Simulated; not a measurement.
BiS: equation of state with PBE

BiS, a slab with vacuum:

```
Bi S
1.0
     2.84711   -2.80452    0.00000
     2.84711    2.80452    0.00000
    -1.65829    0.00000   10.92523
Bi S
2 2
Direct
  0.81083 0.81083 0.65729
  0.18918 0.18918 0.34271
  0.26639 0.26639 0.61440
  0.73361 0.73361 0.38560
```

```yaml
Program: an electronic-structure code
Task: equation of state
Functional: PBE
Potentials_or_basis: built-in PAW
Cutoff: 420 eV
Density_cutoff: 1680 eV
k_mesh: 7 × 7 × 3
Occupations: fermi-dirac, width 0.05 eV
Spin: no spin polarisation
```

| Property | Result |
| --- | --- |
| Equilibrium volume | 43.82 Å³/atom |
| Bulk modulus at fixed shape and positions | 35 GPa |
| Pressure derivative of the bulk modulus | 4.4 |

Energy against volume, from the lowest point:
```tsv
volume (Å³/atom)	energy (meV/atom)
41.001	21.99
41.873	10.03
42.745	2.87
43.618	0.00
44.490	0.99
45.362	5.45
46.235	13.03
```

All runs of the series together: 39 s on 2 threads of Intel(R) Xeon(R) Platinum 8259CL CPU @ 2.50GHz (Skylake/Cascade Lake), on a shared host.

Caveat: the cell was scaled at fixed shape and fractional positions, which overstates the stiffness of a crystal with free parameters, most of all of layers and chains.
